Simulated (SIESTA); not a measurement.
**DyN under changes of volume**

One of the cells (14.751 Å³/atom); the others are scaled copies at fixed shape and fractional positions:

```
Dy N
1.0
     0.00000    2.45250    2.45250
     2.45250    0.00000    2.45250
     2.45250    2.45250    0.00000
Dy N
1 1
Direct
  0.00000 0.00000 0.00000
  0.50000 0.50000 0.50000
```

- Program: SIESTA 5.4.2
- Functional: PBEsol
- Potentials or basis: PseudoDojo 0.4 standard with PseudoDojo 3+ lanthanides (4f in the core) (PBE and PBEsol files)
- Basis: DZP (energy shift 0.003 Ry; two zetas on semicore shells)
- Grid cutoff: 800 Ry
- Energy shift: 0.003 Ry
- k mesh: 7 × 7 × 7
- Occupations: fermi-dirac, width 0.05 eV
- Spin: collinear spin, ferromagnetic start
- Starting moments: [5.0, 0.0] μB

```tsv
volume (Å³/atom)	energy over the lowest point (meV/atom)	pressure (GPa)
13.866	9.11	6.3
14.161	1.07	2.4
14.456	0.00	-1.2
14.751	5.23	-4.3
15.046	15.89	-7.1
15.341	?	?
15.636	51.46	-12.0
```

What does the run at 15.341 Å³/atom give?

Energy over the lowest point 31.38 meV/atom; pressure -9.7 GPa.

Worked out: A Birch-Murnaghan fit of order 3 (a polynomial in V^(-2/3)) to the other rows has its minimum at 14.35 Å³/atom with B0 = V·E''(V) = 171 GPa and B' = 4.8. It gives 31.51 meV/atom at 15.341 Å³/atom, against the run's 31.38, and -dE/dV = -9.7 GPa, against -9.7.

Energies are extrapolated to zero smearing.

Caveats: the magnetic or orbital state may not be the lowest; the potentials were made for another functional, which shifts forces and pressure; short orbitals over semicore shells can move pressures by several GPa; the basis of atomic orbitals isn't converged, which shifts pressures, moduli and gaps.

Cost: 7 timed runs behind this (PBEsol single point; inputs of 2 atoms) needed 72 s to 1.8 min of wall time each (median 91 s), on one thread of AMD EPYC 9R45 (Zen 5). Launch command of the longest: `siesta DyN.fdf > DyN.out 2>&1`. The hosts were shared with other jobs.
